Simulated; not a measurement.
# MnPSe3 (R-3): band structure with LDA

Aim: the band structure of MnPSe3 with LDA.

Program: an electronic-structure code. These are calculated values, not measurements. Logs are shortened: lines on timing, memory, paths and dates and some standing lists are left out, and cuts for length are marked.

### Step 1. Starting point

Symmetry: R-3, No. 148, trigonal system. The conventional cell has a = 6.400 Å, b = 6.400 Å, c = 20.716 Å, α = 90.00°, β = 90.00°, γ = 120.00°. Se (site symmetry 1) is surrounded by 1 P at 2.19 Å. Around Mn (site symmetry 3) lie 6 Se at 2.73 to 2.74 Å. P (site symmetry 3) has 3 Se at 2.19 Å and 1 P at 2.22 Å as nearest neighbours.

The cell is a database's computed one.

### Step 2. Band structure, LDA, collinear spin, ferromagnetic start

Input file input.yaml:

```yaml
crystal:
  lattice:
    - [3.1997804373, 1.8473940968, 6.9054975756]
    - [-3.1997804373, 1.8473940968, 6.9054975756]
    - [0.0, -3.6947881936, 6.9054975756]
  atoms:
    - { symbol: Se, position: [0.2505862, 0.91106699, 0.58485607] }
    - { symbol: Se, position: [0.91106699, 0.58485607, 0.2505862] }
    - { symbol: Se, position: [0.58485607, 0.2505862, 0.91106699] }
    - { symbol: Se, position: [0.7494138, 0.08893301, 0.41514393] }
    - { symbol: Se, position: [0.08893301, 0.41514393, 0.7494138] }
    - { symbol: Se, position: [0.41514393, 0.7494138, 0.08893301] }
    - { symbol: Mn, position: [0.16761714, 0.16761714, 0.16761714], spin: 4.0 }
    - { symbol: Mn, position: [0.83238286, 0.83238286, 0.83238286], spin: 4.0 }
    - { symbol: P, position: [0.44642061, 0.44642061, 0.44642061] }
    - { symbol: P, position: [0.55357939, 0.55357939, 0.55357939] }
hamiltonian:
  xc: lda
  pseudopotentials: { kind: paw }
magnetization:
  spin_polarized: true
kpoints:
  mp_grid: { grid: [5, 5, 5] }
  band_path:
    path:
      - [[0.0, 0.0, 0.0], [0.5, 0.0, 0.0], [0.5, 0.2143797947, -0.2143797947]]
      - [[0.7856202053, 0.5, 0.2143797947], [0.5, 0.5, 0.5], [0.0, 0.0, 0.0], [0.3571898974, 0.0, -0.3571898974]]
      - [[0.6428101026, 0.3571898974, 0.0], [0.5, 0.5, 0.0], [0.6428101026, 0.6428101026, 0.2143797947], [0.5, 0.5, 0.5]]
      - [[0.5, 0.0, 0.0], [0.7856202053, 0.3571898974, 0.3571898974]]
    npoints: 10
scf:
  occupations: { method: fermi_dirac, width: 0.05 }
  n_extra_bands: 25
output:
  forces: true
  stress: true
  eigenvalues: true
  fatbands: true
```

Potentials or basis: built-in PAW.

Launch:

```sh
> dft run input.yaml --threads 4 --pin off --max-ram 11264MiB --backend cpu --events-out ev --progress --plain --runs-dir out
```

Output:

```text
Warning: RAYON_NUM_THREADS=4 ignored (pool sized by the plan → 4); use --threads N
scf.n_extra_bands = 25 over 68 filled bands (N_el = 136.0): the run solves 93 bands
Engine: dft, aarch64-unknown-linux-gnu
Pseudopotentials: kind: paw
Pseudopotential: Se, paw, valence charge 16, recommended cutoff 420 eV (normal), Se.paw
Pseudopotential: Mn, paw, valence charge 15, recommended cutoff 420 eV (normal), Mn.paw
Pseudopotential: P, paw, valence charge 5, recommended cutoff 420 eV (normal), P.paw
Functional definition: SPW92
  exchange = slater_x
  correlation = pw_c
Crystal: 10 atoms, lattice volume = 244.921 Å³
Basis set: ecut = 420 eV, 4769 PW (Γ)
Bands: 93, of which v1, the nominal top of the filled ones, is band 68 counted from 1 (67 counted from 0)
Symmetry: 6 space group operations
Space group: R-3 (ITA 148), of the structure as read, at distance tolerance 6.3e-5 Å
[... 57 lines left out ...]
  E_aug_tail   = -0.003557  (compensation charges beyond the density's cutoff)
  E_ewald      = -12888.232221
  E_core_change = 14.306783  (= ΣΔE_core)
  E_smearing   = -0.023259  (= −TS)
  E_closure    = 0.000000  (closes the sum)
  Σ components = -41434.752749   (vs F -41434.752749, Δ=0.00e0)
--- Forces (eV/Å), atoms counted from 1 ---
  atom   1  Se    -0.34129024     0.00329768    -0.34161433
  atom   2  Se     0.17350100     0.29391718    -0.34161433
  atom   3  Se     0.16778924    -0.29721486    -0.34161433
  atom   4  Se     0.34129024    -0.00329768     0.34161433
  atom   5  Se    -0.17350100    -0.29391718     0.34161433
  atom   6  Se    -0.16778924     0.29721486     0.34161433
  atom   7  Mn     0.00000000     0.00000000    -0.00899369
  atom   8  Mn    -0.00000000    -0.00000000     0.00899369
  atom   9  P      0.00000000     0.00000000     0.01678418
  atom  10  P     -0.00000000    -0.00000000    -0.01678418
  max |Σ_I F_I| component: 8.33e-17 eV/Å
--- Stress (GPa, compression-positive) ---
       -3.596283       0.000000      -0.000000
       -0.000000      -3.596283       0.000000
       -0.000000       0.000000      -3.460404
  P = ⅓ Tr σ = -3.5510 GPa (-35.510 kbar)
--- Band table (eV; the first three rows and the last of 46) ---
  k-point 0 ↑: bands = ["-73.4797", "-73.4795", "-42.5897", "-42.5897", "-42.5870", "-42.5870", "-42.5772", "-42.5770", "-40.9235", "-40.9233", "-40.9230", "-40.9230", "-40.9230", "-40.9230", "-40.8576", "-40.8576", "-40.8576", "-40.8576", "-40.8572", "-40.8570", "-40.8563", "-40.8561", "-40.8561", "-40.8561", "-40.8559", "-40.8559", "-40.6893", "-40.6891", "-40.6891", "-40.6889", "-40.6889", "-40.6887", "-40.6876", "-40.6874", "-40.6873", "-40.6873", "-40.6872", "-40.6872", "-8.8438", "-7.6831", "-6.1205", "-6.1205", "-5.9673", "-5.9673", "-3.9079", "-1.8282", "0.5257", "1.0557", "1.0557", "1.7315", "1.7315", "2.8354", "3.5160", "3.7860", "3.7860", "3.8371", "3.8371", "4.0033", "4.5182", "4.5182", "4.6974", "4.6974", "4.7813", "4.7813", "4.9113", "4.9881", "5.1137", "5.9245", "5.9245", "6.6144", "6.6144", "7.1236", "7.1236", "8.2648", "8.6540", "9.4581", "9.4581", "10.0184", "10.8680", "10.8680", "11.0992", "11.5270", "12.4413", "12.4413", "12.5021", "12.5021", "13.4477", "13.5132", "15.1065", "15.1065", "15.3276", "15.3276", "15.4286"]
  k-point 1 ↑: bands = ["-73.4797", "-73.4795", "-42.5898", "-42.5895", "-42.5873", "-42.5870", "-42.5772", "-42.5770", "-40.9236", "-40.9235", "-40.9230", "-40.9230", "-40.9229", "-40.9229", "-40.8577", "-40.8576", "-40.8576", "-40.8576", "-40.8571", "-40.8570", "-40.8563", "-40.8561", "-40.8561", "-40.8560", "-40.8559", "-40.8559", "-40.6893", "-40.6891", "-40.6891", "-40.6889", "-40.6888", "-40.6887", "-40.6875", "-40.6874", "-40.6873", "-40.6873", "-40.6872", "-40.6872", "-8.7861", "-7.6433", "-6.2959", "-6.1516", "-6.0315", "-6.0152", "-3.7203", "-1.7641", "0.6414", "1.0765", "1.2340", "1.5497", "1.9835", "3.2083", "3.3480", "3.6910", "3.7446", "3.8512", "4.0185", "4.1702", "4.2571", "4.2926", "4.3454", "4.5400", "4.7485", "4.7949", "4.8482", "5.1537", "5.2480", "5.5056", "5.7496", "6.5172", "6.6245", "6.8166", "7.1198", "8.9040", "8.9937", "9.4907", "9.5194", "9.9988", "10.7508", "10.9069", "11.1744", "11.2031", "12.4360", "12.4470", "12.7499", "12.9658", "13.6219", "13.9145", "14.1043", "14.3913", "14.6565", "15.0254", "15.2272"]
  k-point 2 ↑: bands = ["-73.4796", "-73.4795", "-42.5899", "-42.5891", "-42.5877", "-42.5869", "-42.5772", "-42.5771", "-40.9237", "-40.9237", "-40.9230", "-40.9229", "-40.9229", "-40.9228", "-40.8577", "-40.8577", "-40.8576", "-40.8576", "-40.8571", "-40.8570", "-40.8563", "-40.8561", "-40.8560", "-40.8560", "-40.8560", "-40.8559", "-40.6893", "-40.6891", "-40.6890", "-40.6889", "-40.6888", "-40.6888", "-40.6875", "-40.6874", "-40.6874", "-40.6873", "-40.6873", "-40.6873", "-8.6806", "-7.5724", "-6.5588", "-6.1968", "-6.1466", "-6.0918", "-3.4416", "-1.6526", "0.8479", "1.1622", "1.4393", "1.6793", "2.4230", "2.8156", "3.4267", "3.4931", "3.5824", "3.7395", "3.7917", "3.9039", "4.1915", "4.2669", "4.4573", "4.6392", "4.6679", "4.7482", "4.8491", "5.1028", "5.2305", "5.4613", "5.7424", "6.2619", "6.5490", "7.0293", "7.0497", "8.9346", "9.1511", "9.2903", "9.8001", "9.8336", "10.1108", "11.0885", "11.3141", "11.5346", "12.1074", "12.4351", "12.8696", "13.5702", "13.6447", "13.8808", "14.0203", "14.2002", "14.6987", "14.8071", "15.3742"]
  k-point 22 ↓: bands = ["-69.0946", "-69.0943", "-40.9124", "-40.9123", "-40.9118", "-40.9118", "-40.9117", "-40.9117", "-40.8454", "-40.8454", "-40.8454", "-40.8454", "-40.8449", "-40.8449", "-40.8435", "-40.8434", "-40.8433", "-40.8433", "-40.8432", "-40.8432", "-40.6750", "-40.6748", "-40.6748", "-40.6747", "-40.6747", "-40.6746", "-40.6730", "-40.6730", "-40.6729", "-40.6729", "-40.6728", "-40.6728", "-38.3186", "-38.3182", "-38.3149", "-38.3145", "-38.3050", "-38.3039", "-8.6568", "-7.6436", "-6.1958", "-6.0772", "-5.9372", "-5.9054", "-3.5239", "-1.7181", "0.9017", "1.3119", "1.4415", "1.7569", "2.1032", "3.6590", "3.9855", "4.0812", "4.3598", "4.5068", "4.6232", "4.8924", "4.9430", "5.1278", "5.2190", "5.2954", "5.6411", "7.9913", "8.0526", "8.2026", "8.4972", "8.5217", "8.5804", "8.6314", "8.9783", "9.1771", "9.2475", "9.3624", "9.5132", "9.8778", "10.1315", "10.4238", "11.0849", "11.2750", "11.8024", "12.0866", "12.9728", "13.1923", "13.3399", "13.6549", "13.7903", "14.0151", "14.3305", "14.5510", "14.7864", "15.3380", "15.6025"]
```

bands.tsv:

```text
[... 118 lines left out ...]
```

Wall time 91 s (4 threads of Arm Neoverse V1, shared host); peak memory 2.1 GiB.

What came out:

```yaml
Free_energy: -41434.7527 eV
Pressure: -3.6 GPa
Largest_force: 0.483 eV/Å
Band_gap_on_the_k_mesh: none (metal or under the smearing width)
Net_moment: 9.65 μB per cell
Absolute_moment: 9.65 μB per cell
Site_moments: Se +0.04; Mn +4.20; P +0.03 μB
```

Forces in eV/Å, atoms in the order of the input:
```
Se  -0.341  0.003 -0.342
Se   0.174  0.294 -0.342
Se   0.168 -0.297 -0.342
Se   0.341 -0.003  0.342
Se  -0.174 -0.294  0.342
Se  -0.168  0.297  0.342
Mn   0.000  0.000 -0.009
Mn   0.000  0.000  0.009
P    0.000  0.000  0.017
P    0.000  0.000 -0.017
```

Levels at the corners of the path, in eV from the Fermi level:
Spin up:
| point | band 70 | band 71 | band 72 | band 73 | band 74 | band 75 | band 76 | band 77 |
| --- | --- | --- | --- | --- | --- | --- | --- | --- |
| Γ | -0.65 | -0.65 | -0.14 | -0.14 | 1.00 | 1.39 | 2.20 | 2.20 |
| L | -1.00 | -0.73 | -0.29 | -0.12 | 1.64 | 1.88 | 1.94 | 2.50 |
| B1 | -1.05 | -0.70 | -0.29 | 0.05 | 1.20 | 1.67 | 2.08 | 2.34 |
| B | -1.05 | -0.70 | -0.29 | 0.05 | 1.20 | 1.67 | 2.08 | 2.34 |
| Z | -0.88 | -0.88 | -0.15 | -0.15 | 1.33 | 1.40 | 2.46 | 2.46 |
| Γ | -0.65 | -0.65 | -0.14 | -0.14 | 1.00 | 1.39 | 2.20 | 2.20 |
| X | -1.09 | -0.53 | -0.43 | 0.10 | 1.13 | 1.65 | 2.08 | 2.24 |
| Q | -1.09 | -0.53 | -0.43 | 0.10 | 1.13 | 1.65 | 2.08 | 2.24 |
| F | -1.11 | -0.76 | -0.18 | -0.07 | 1.51 | 1.89 | 2.14 | 2.66 |
| P1 | -1.00 | -0.80 | -0.21 | -0.11 | 1.63 | 1.87 | 2.14 | 2.64 |
| Z | -0.88 | -0.88 | -0.15 | -0.15 | 1.33 | 1.40 | 2.46 | 2.46 |
| L | -1.00 | -0.73 | -0.29 | -0.12 | 1.64 | 1.88 | 1.94 | 2.50 |
| P | -1.00 | -0.80 | -0.21 | -0.11 | 1.63 | 1.87 | 2.14 | 2.64 |
Spin down:
| point | band 60 | band 61 | band 62 | band 63 | band 64 | band 65 | band 66 | band 67 |
| --- | --- | --- | --- | --- | --- | --- | --- | --- |
| Γ | -1.91 | -1.91 | -1.43 | -1.43 | 0.72 | 0.89 | 0.89 | 1.17 |
| L | -2.11 | -1.82 | -1.77 | -1.50 | 0.17 | 0.55 | 0.93 | 1.11 |
| B1 | -1.90 | -1.80 | -1.75 | -1.43 | -0.09 | 0.62 | 0.67 | 1.13 |
| B | -1.90 | -1.80 | -1.75 | -1.43 | -0.09 | 0.62 | 0.67 | 1.13 |
| Z | -1.94 | -1.94 | -1.47 | -1.47 | 0.75 | 0.89 | 0.89 | 1.16 |
| Γ | -1.91 | -1.91 | -1.43 | -1.43 | 0.72 | 0.89 | 0.89 | 1.17 |
| X | -1.98 | -1.75 | -1.72 | -1.38 | -0.14 | 0.59 | 0.67 | 1.13 |
| Q | -1.98 | -1.75 | -1.72 | -1.38 | -0.14 | 0.59 | 0.67 | 1.13 |
| F | -2.03 | -1.81 | -1.75 | -1.59 | 0.18 | 0.55 | 0.95 | 1.15 |
| P1 | -1.95 | -1.86 | -1.76 | -1.64 | 0.24 | 0.58 | 0.95 | 1.15 |
| Z | -1.94 | -1.94 | -1.47 | -1.47 | 0.75 | 0.89 | 0.89 | 1.16 |
| L | -2.11 | -1.82 | -1.77 | -1.50 | 0.17 | 0.55 | 0.93 | 1.11 |
| P | -1.95 | -1.86 | -1.76 | -1.64 | 0.24 | 0.58 | 0.95 | 1.15 |

Caveat: the magnetic or orbital state may not be the lowest; semilocal functionals often make such compounds metallic where correlation or magnetic order opens a gap, which also shifts bond lengths; only a ferromagnetic start was run, and an antiferromagnetic order may lie lower in energy; the PAW data sets come from PBE, with cores solved anew for the run's functional, which leaves a small shift of forces and pressure. With open d or f shells a metallic result of LDA can be an artefact of self-interaction; +U or a hybrid may open a gap.
